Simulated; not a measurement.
## Which functional gives which lattice for KCrO$_{2}$?

Starting cell:

```
K Cr O
1.0
     1.53330    0.88525    5.87742
    -1.53330    0.88525    5.87742
     0.00000   -1.77050    5.87742
K Cr O
1 1 2
Direct
  0.00000 0.00000 0.00000
  0.50000 0.50000 0.50000
  0.22436 0.22436 0.22436
  0.77564 0.77564 0.77564
```

Plane waves and PAW, scalar-relativistic (no spin–orbit coupling), 10×10×10 k-mesh. Spin-polarised, started with parallel moments of up to 2.8 μB. In the setting of the table the starting cell (space group R-3m) has 6.138 × 6.138 × 6.138 Å, angles 28.9 / 28.9 / 28.9°. Each functional was followed to zero pressure with shape and atoms relaxed, then fitted over four more volumes within ±4 % of it.

Order the functionals by equilibrium volume, smallest first.
A. BLYP +U (Cr: 3.7 eV)
B. revPBE + D4 +U (Cr: 3.7 eV)
C. revPBE + D3(BJ) +U (Cr: 3.7 eV)
D. PBEsol +U (Cr: 3.7 eV)
E. PBE + D3(BJ) +U (Cr: 3.7 eV)

D (11.98 Å³/atom), E (12.20 Å³/atom), C (12.25 Å³/atom), B (12.41 Å³/atom), A (12.95 Å³/atom).

What are the cells and stiffnesses?


| functional | V0 (Å³/atom) | cell | B0 (GPa) | B′ from the pressures | gap on the mesh | largest moment in an atom's sphere (μB) | cutoff (eV) |
| --- | --- | --- | --- | --- | --- | --- | --- |
| PBE + D3(BJ) +U (Cr: 3.7 eV) | 12.20 | 6.182 × 6.182 × 6.182 Å, angles 28.9 / 28.9 / 28.9° | 118 | 4.7 | 2.95 eV | 2.56 | 420 |
| revPBE + D4 +U (Cr: 3.7 eV) | 12.41 | 6.241 × 6.241 × 6.241 Å, angles 28.7 / 28.7 / 28.7° | 109 | 4.8 | 2.94 eV | 2.58 | 420 |
| revPBE + D3(BJ) +U (Cr: 3.7 eV) | 12.25 | 6.198 × 6.198 × 6.198 Å, angles 28.8 / 28.8 / 28.8° | 115 | 4.7 | 2.97 eV | 2.57 | 420 |
| PBEsol +U (Cr: 3.7 eV) | 11.98 | 6.140 × 6.140 × 6.140 Å, angles 28.9 / 28.9 / 28.9° | 123 | 4.6 | 2.84 eV | 2.54 | 420 |
| BLYP +U (Cr: 3.7 eV) | 12.95 | 6.302 × 6.302 × 6.302 Å, angles 28.9 / 28.9 / 28.9° | 104 | 4.4 | 2.90 eV | 2.60 | 420 |

The volumes span 8.1 %, from PBEsol +U (Cr: 3.7 eV) to BLYP +U (Cr: 3.7 eV), and the stiffness falls as the cell grows.

Caveats: gaps at these levels are rough, and mostly too small; not tested for a lower state; only parallel moments were run, and the real order may differ, which changes gaps; state of the open shells carried from another run.

Points behind the fit for revPBE + D4 +U (Cr: 3.7 eV):

```csv
V (Å³/atom),E − Emin (meV/atom),P (GPa)
11.918,7.31,4.90
12.166,1.76,2.31
12.415,0.00,-0.01
12.663,1.62,-2.06
12.911,6.25,-3.90
```

Time and hardware: 33 of the runs behind this (inputs of 4 atoms) needed 2.8 to 31 s of wall time each (median 27 s), on 4 threads of Arm Neoverse V1. Of these: PBE+U single point (2 runs), 2.8 to 5.5 s each; PBE+U fixed-volume relaxation, 23 s; BLYP+U fixed-volume relaxation (6 runs), 20 to 31 s each; PBEsol+U fixed-volume relaxation (6 runs), 20 to 28 s each. Launch command: `dft run input.yaml --threads 4 --pin off --max-ram 8192MiB --backend cpu --events-out ev --progress --plain --runs-dir out`. Each time covers all that its run computed. The hosts were shared, so the times are rough. The program was a development build.
